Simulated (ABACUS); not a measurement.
# Ti2C (R-3m) in ABACUS: reference runs

Aim: a first look at Ti2C with PBE, on the cell as given and on a disturbed one.

Program: ABACUS 3.10.1. These are calculated values, not measurements. Logs are shortened: lines on timing, memory, paths and dates and some standing lists are left out, and cuts for length are marked.

## (1) Starting point

Symmetry: R-3m, No. 166, trigonal system. The conventional cell has a = 3.081 Å, b = 3.081 Å, c = 14.441 Å, α = 90.00°, β = 90.00°, γ = 120.00°. Ti (site symmetry 3m) is surrounded by 3 C at 2.11 Å. C (site symmetry -3m) has 6 Ti at 2.11 Å as nearest neighbours.

The cell comes from a database or a generator and needn't be the stable form of this composition.

## (2) Single point, PBE

The input, INPUT:

```
INPUT_PARAMETERS
suffix              Ti2C
calculation         scf
basis_type          pw
pseudo_dir          ./
symmetry            1
dft_functional      pbe
ecutwfc             84
pseudo_rcut         10
nspin               1
nbands              18
ks_solver           dav
smearing_method     fd
smearing_sigma      0.00367493
scf_thr             1e-08
scf_nmax            100
mixing_type         broyden
mixing_beta         0.7
cal_force           1
cal_stress          1
out_chg             1
out_pot             2
out_elf             1
```

The input, STRU:

```
ATOMIC_SPECIES
Ti 47.8670 Ti.upf
C 12.0110 C.upf

LATTICE_CONSTANT
1.8897261246

LATTICE_VECTORS
1.5406981810 0.8895225095 4.8137698526
-1.5406981810 0.8895225095 4.8137698526
0.0000000000 -1.7790450191 4.8137698526

ATOMIC_POSITIONS
Direct

Ti
0.0
2
0.7545021700 0.7545021700 0.7545021700 1 1 1
0.2454978300 0.2454978300 0.2454978300 1 1 1

C
0.0
1
0.5000000000 0.5000000000 0.5000000000 1 1 1
```

The input, KPT:

```
K_POINTS
0
Gamma
10 10 10 0 0 0
```

Potentials or basis: PseudoDojo NC SR 0.4.1 PBE standard, plane waves.

Launch:

```console
OMP_NUM_THREADS=1 mpirun -np 4 abacus > log
```

running log:

```text
ABACUS v3.10.1

               Atomic-orbital Based Ab-initio Computation at UStc

 ------------------------------------------------------------------------------------

 READING GENERAL INFORMATION
                           global_out_dir = OUT.Ti2C/
                           global_in_card = INPUT
                               pseudo_dir = ./
[... 8 lines left out ...]

 READING ATOM TYPE 1
                               atom label = Ti
                      L=0, number of zeta = 1
                      L=1, number of zeta = 1
                      L=2, number of zeta = 1
             number of atom for this type = 2

 READING ATOM TYPE 2
                               atom label = C
                      L=0, number of zeta = 1
                      L=1, number of zeta = 1
                      L=2, number of zeta = 1
             number of atom for this type = 1

                        TOTAL ATOM NUMBER = 3
DIRECT COORDINATES
    atom                   x                   y                   z     mag                  vx                  vy                  vz
taud_Ti1            0.7545021700        0.7545021700        0.7545021700  0.0000        0.0000000000        0.0000000000        0.0000000000
taud_Ti2            0.2454978300        0.2454978300        0.2454978300  0.0000        0.0000000000        0.0000000000        0.0000000000
taud_C1            0.5000000000        0.5000000000        0.5000000000  0.0000        0.0000000000        0.0000000000        0.0000000000

                          Volume (Bohr^3) = 267.121
                             Volume (A^3) = 39.5832

 Lattice vectors: (Cartesian coordinate: in unit of a_0)
              +1.5407           +0.889523            +4.81377
              -1.5407           +0.889523            +4.81377
                   +0            -1.77905            +4.81377
 Reciprocal vectors: (Cartesian coordinate: in unit of 2 pi/a_0)
            +0.324528           +0.187366          +0.0692458
            -0.324528           +0.187366          +0.0692458
                   +0           -0.374733          +0.0692458
 The esolver type has been set to : ksdft_pw

                PAO radial cut off (Bohr) = 10

 Read in pseudopotential file is Ti.upf
                     pseudopotential type = NC
          exchange-correlation functional = PBE
                 nonlocal core correction = 1
                        valence electrons = 12
                                     lmax = 2
                           number of zeta = 4
                     number of projectors = 6
                           L of projector = 0
[... 5 lines left out ...]
                PAO radial cut off (Bohr) = 10

 Read in pseudopotential file is C.upf
                     pseudopotential type = NC
          exchange-correlation functional = PBE
                 nonlocal core correction = 1
                        valence electrons = 4
                                     lmax = 1
                           number of zeta = 2
                     number of projectors = 4
                           L of projector = 0
                           L of projector = 0
                           L of projector = 1
                           L of projector = 1
     initial pseudo atomic orbital number = 24

 SETUP THE ELECTRONS NUMBER
            electron number of element Ti = 12
      total electron number of element Ti = 24
             electron number of element C = 4
       total electron number of element C = 4
            AUTOSET number of electrons:  = 28
                           occupied bands = 14
                                   NBANDS = 18
                                   NLOCAL = 27

%%%%%%%%%%%%%%%%%%%%%%%%%%%%%%%%%%%%%%%%%%%%%%%%%%%%%%%%%%%%%%%%%%%%%%%%%%%%%%%%%%%%%%%%%%%%%%%%%%%%%%%%%%
 Warning: the number of valence electrons in pseudopotential > 4 for Ti: [Ar] 3d2 4s2
 Pseudopotentials with additional electrons can yield (more) accurate outcomes, but may be less efficient.
 If you're confident that your chosen pseudopotential is appropriate, you can safely ignore this warning.
%%%%%%%%%%%%%%%%%%%%%%%%%%%%%%%%%%%%%%%%%%%%%%%%%%%%%%%%%%%%%%%%%%%%%%%%%%%%%%%%%%%%%%%%%%%%%%%%%%%%%%%%%%

 SETUP THE PLANE WAVE BASIS
 energy cutoff for charge/potential (unit:Ry) = 336
            fft grid for charge/potential = [ 60, 60, 60 ]
                        fft grid division = [ 1, 1, 1 ]
        big fft grid for charge/potential = [ 60, 60, 60 ]
                                     nbxx = 54000
                                     nrxx = 54000

 SETUP PLANE WAVES FOR CHARGE/POTENTIAL
                    number of plane waves = 27737
                         number of sticks = 1441

 PARALLEL PW FOR CHARGE/POTENTIAL
     PROC   COLUMNS(POT)             PW
        1            360           6934
        2            360           6934
        3            361           6935
        4            360           6934
 --------------- sum -------------------
        4           1441          27737
                            number of |g| = 2006
[... 61 lines left out ...]
(for reciprocal lattice: )
                             BRAVAIS TYPE = 7
                     BRAVAIS LATTICE NAME = 07. Rhombohedral (Trigonal) cell
                                    ibrav = 7
                       right hand lattice = 1
(for k-lattice: )
                             BRAVAIS TYPE = 7
                     BRAVAIS LATTICE NAME = 07. Rhombohedral (Trigonal) cell
                                    ibrav = 7
                       right hand lattice = 1
                        ROTATION MATRICES = 12
                               nkstot_ibz = 116
K-POINTS REDUCTION ACCORDING TO SYMMETRY
     IBZ    DIRECT_X    DIRECT_Y    DIRECT_Z  WEIGHT  ibz2bz
       1  0.00000000  0.00000000  0.00000000  0.0010       0
       2  0.10000000  0.00000000  0.00000000  0.0060       1
       3  0.20000000  0.00000000  0.00000000  0.0060       2
       4  0.30000000  0.00000000  0.00000000  0.0060       3
       5  0.40000000  0.00000000  0.00000000  0.0060       4
       6  0.50000000  0.00000000  0.00000000  0.0030       5
[... 22 lines left out ...]
      29  0.50000000  0.40000000  0.00000000  0.0120      45
      30 -0.40000000  0.40000000  0.00000000  0.0060      46
[... 86 further k points ...]

                               nkstot now = 116
[... K-POINTS DIRECT COORDINATES: 116 rows ...]

           k-point number in this process = 116
       minimum distributed K point number = 116
[... stars of the k points ...]

[... K-POINTS CARTESIAN COORDINATES: 116 rows ...]

[... K-POINTS DIRECT COORDINATES: 116 rows ...]

 SETUP PLANE WAVES FOR WAVE FUNCTIONS
     energy cutoff for wavefunc (unit:Ry) = 84
              fft grid for wave functions = [ 60, 60, 60 ]
                    number of plane waves = 4853
                         number of sticks = 451

 PARALLEL PW FOR WAVE FUNCTIONS
     PROC   COLUMNS(POT)             PW
        1            113           1214
        2            112           1213
        3            113           1213
        4            113           1213
 --------------- sum -------------------
        4            451           4853

 SETUP NONLOCAL PSEUDOPOTENTIALS IN PLANE WAVE BASIS
 Ti non-local projectors:
 projector 1 L=0
 projector 2 L=0
 projector 3 L=1
 projector 4 L=1
 projector 5 L=2
 projector 6 L=2
 C non-local projectors:
 projector 1 L=0
 projector 2 L=0
 projector 3 L=1
 projector 4 L=1
      TOTAL NUMBER OF NONLOCAL PROJECTORS = 44

 Init Non-Local PseudoPotential table :
 Init Non-Local-Pseudopotential done.

                                     npwx = 889

 Make real space PAO into reciprocal space.
       max mesh points in Pseudopotential = 1001
     dq(describe PAO in reciprocal space) = 0.01
                                    max q = 1104

 number of pseudo atomic orbitals for Ti is 4
WARNING: norm of atomic wavefunction # 3 of atomic type Ti is 0.999984, renormalized
WARNING: norm of atomic wavefunction # 4 of atomic type Ti is 0.999619, renormalized

 number of pseudo atomic orbitals for C is 2
WARNING: norm of atomic wavefunction # 2 of atomic type C is 0.999989, renormalized

 -------------------------------------------
 SELF-CONSISTENT
 -------------------------------------------
                                 init_chg = atomic

 PW ALGORITHM --------------- ION=   1  ELEC=   1--------------------------------

 Density error is 1.21476680061
                          Error Threshold = 0.01
----------------------------------------------------------
     Energy           Rydberg                 eV
----------------------------------------------------------
 E_KohnSham     -249.0210168311      -3388.1047506569
 E_Harris       -252.9351648572      -3441.3594666280
 E_Fermi        1.0338734788         14.0665703230
----------------------------------------------------------
[... 111 lines left out ...]
 Density error is 3.20892867955e-09
                          Error Threshold = 1.67098310997e-10
----------------------------------------------------------
     Energy           Rydberg                 eV
----------------------------------------------------------
 E_KohnSham     -249.6139054009      -3396.1714134848
 E_KS(sigma->0) -249.6132624199      -3396.1626652796
 E_Harris       -249.6134450946      -3396.1651506961
 E_band         -21.6111368390       -294.0346012676
 E_one_elec     -83.2374488406       -1132.5035912155
 E_Hartree      52.6739171847        716.6654096921
 E_xc           -39.2243212293       -533.6742689012
 E_Ewald        -179.8247665537      -2446.6414666499
 E_entropy(-TS) -0.0012859620        -0.0174964103
 E_descf        0.0000000000         0.0000000000
 E_exx          0.0000000000         0.0000000000
 E_Fermi        0.9802377591         13.3368189191
----------------------------------------------------------

 charge density convergence is achieved
 final etot is -3396.1714135 eV
 EFERMI = 13.336818919 eV
The vacuum level is 7.9905285605 eV

 STATE ENERGY(eV) AND OCCUPATIONS    NSPIN == 1
 1/116 kpoint (Cartesian) = 0.0000 0.0000 0.0000 (882 pws)
       1       -43.4102     0.00200000
       2       -43.3094     0.00200000
       3       -19.9986     0.00200000
       4       -19.4829     0.00200000
       5       -19.4829     0.00200000
       6       -19.4370     0.00200000
[... 98 lines left out ...]
       5       -19.6551     0.00600000
       6       -19.6075     0.00600000
[... 10 lines left out ...]
      17        16.0057    3.94610e-26
      18        16.1774    1.27475e-27

[... levels at 110 further k points ...]

------------------------------------------------------------------------------------------
 TOTAL-FORCE (eV/Angstrom)
------------------------------------------------------------------------------------------
                       Ti1         0.0000000000         0.0000000000        -0.0242076136
                       Ti2         0.0000000000         0.0000000000         0.0242076136
                        C1         0.0000000000         0.0000000000         0.0000000000
------------------------------------------------------------------------------------------

----------------------------------------------------------------
 TOTAL-STRESS (KBAR)
----------------------------------------------------------------
         6.0306236478        -0.0000000000         0.0000000000
        -0.0000000000         6.0306236479         0.0000000000
        -0.0000000000         0.0000000000         9.2979477197
----------------------------------------------------------------
 TOTAL-PRESSURE: 7.119732 KBAR

 --------------------------------------------
 !FINAL_ETOT_IS -3396.1714134847943569 eV
 --------------------------------------------
```

Run time: 2.4 min. Hardware: 4 MPI ranks of AMD EPYC 7R13 (Zen 3), shared host; peak memory 0.4 GiB.

Results:

```yaml
Free_energy: -3396.1714 eV
Pressure: 0.7 GPa
Largest_force: 0.024 eV/Å
Band_gap_on_the_k_mesh: none (metal or under the smearing width)
```

Forces in eV/Å, atoms in the order of the input:
```
Ti   0.000  0.000 -0.024
Ti   0.000  0.000  0.024
C    0.000  0.000  0.000
```

Stress tensor (GPa, compression positive):
```
0.60 0.00 0.00
0.00 0.60 0.00
0.00 0.00 0.93
```

Caveat: there are fewer bands than atomic start orbitals, so a level may be missed at k points of high symmetry.

## (3) Single point, PBE (atoms moved at random, drawn with an rms of 0.05 Å)

INPUT is that of step 2.

The input, STRU:

```
ATOMIC_SPECIES
Ti 47.8670 Ti.upf
C 12.0110 C.upf

LATTICE_CONSTANT
1.8897261246

LATTICE_VECTORS
1.5406981810 0.8895225095 4.8137698526
-1.5406981810 0.8895225095 4.8137698526
0.0000000000 -1.7790450191 4.8137698526

ATOMIC_POSITIONS
Direct

Ti
0.0
2
0.7505540000 0.7464080000 0.7676750000 1 1 1
0.2610170000 0.2491110000 0.2280050000 1 1 1

C
0.0
1
0.5074300000 0.5029880000 0.4957780000 1 1 1
```

KPT is that of step 2.

Potentials or basis: PseudoDojo NC SR 0.4.1 PBE standard, plane waves.

Launch:

```console
OMP_NUM_THREADS=1 mpirun -np 4 abacus > log
```

Wall time 11 min (4 MPI ranks of AMD EPYC 7R13 (Zen 3), shared host); peak memory 0.84 GiB.

The run converged. Its results:

```yaml
Free_energy: -3396.1463 eV
Pressure: 0.9 GPa
Largest_force: 0.586 eV/Å
Band_gap_on_the_k_mesh: none (metal or under the smearing width)
```

Forces on the atoms (eV/Å):
```
Ti   0.028  0.578  0.094
Ti  -0.115 -0.443  0.161
C    0.087 -0.135 -0.255
```

Stress tensor (GPa, compression positive):
```
-0.68 -0.19 -0.54
-0.19  2.06 -3.65
-0.54 -3.65  1.18
```

Levels at points of the mesh, in eV from the Fermi level:
```
           k point  band 12  band 13  band 14  band 15  band 16  band 17
(0.00, 0.00, 0.00)    -2.51    -2.06     0.50     0.50     1.00     1.90
(0.50, 0.00, 0.00)    -2.49    -1.22    -1.00     0.17     1.81     2.75
(0.00, 0.50, 0.00)    -2.46    -1.24    -0.99     0.15     1.83     2.72
(0.50, 0.50, 0.00)    -2.54    -1.66    -0.86     0.79     2.50     2.85
(0.00, 0.00, 0.50)    -2.38    -1.32    -0.95     0.04     1.86     2.51
(0.50, 0.00, 0.50)    -2.63    -1.63    -0.91     0.88     2.46     2.85
(0.00, 0.50, 0.50)    -2.66    -1.63    -0.92     0.90     2.45     2.85
(0.50, 0.50, 0.50)    -2.36    -0.89     0.12     0.83     0.91     1.63
```

Caveat: there are fewer bands than atomic start orbitals, so a level may be missed at k points of high symmetry.
